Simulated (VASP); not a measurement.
Wanted: the native input for a VASP 6.6.1 run.

```
Task                   : single point
Functional             : PBE
Potentials or basis    : VASP PAW PBE potentials, release 64 (Te, Pd)
Cutoff                 : 520 eV
k mesh                 : 6 × 6 × 4
Occupations            : gaussian, width 0.05 eV
Spin                   : no spin polarisation
Dipole correction      : no
Further INCAR settings : ALGO = Normal; EDIFF = 1e-07; NBANDS = 24
```

The structure of TePd lies in POSCAR:

```
TePd
1.0
    4.2142203244      0.0000000000      0.0000000000
   -2.1071101622      3.6496218581      0.0000000000
    0.0000000000      0.0000000000      5.7376646544
Te Pd
2 2
Direct
    0.3333333333      0.6666666667      0.2500000000
    0.6666666667      0.3333333333      0.7500000000
    0.0000000000      0.0000000000      0.0000000000
    0.0000000000      0.0000000000      0.5000000000
```

The input as run:

INCAR

```
ALGO = Normal
EDIFF = 1E-7
ENCUT = 520
GGA = PE
ISIF = 2
ISMEAR = 0
LASPH = True
LCHARG = True
LELF = True
LREAL = False
LVHAR = True
LWAVE = False
NBANDS = 24
NELM = 100
PREC = Accurate
SIGMA = 0.05
```

KPOINTS

```
k-points
0
Gamma
  6 6 4
```

Potentials or basis: VASP PAW PBE potentials, release 64 (Te, Pd).

The run is started by

```bash
$ cat potpaw_PBE.64/Te/POTCAR potpaw_PBE.64/Pd/POTCAR > POTCAR
$ mpirun -np 1 vasp_std > vasp.out
```

Results of the run:

* Pressure: -0.2 GPa
* Band gap on the k mesh: none (metal or under the smearing width)

It took 41 s on 1 thread of Intel(R) Xeon(R) Platinum 8488C (Sapphire Rapids), with other jobs on the host, peak memory 0.22 GiB.
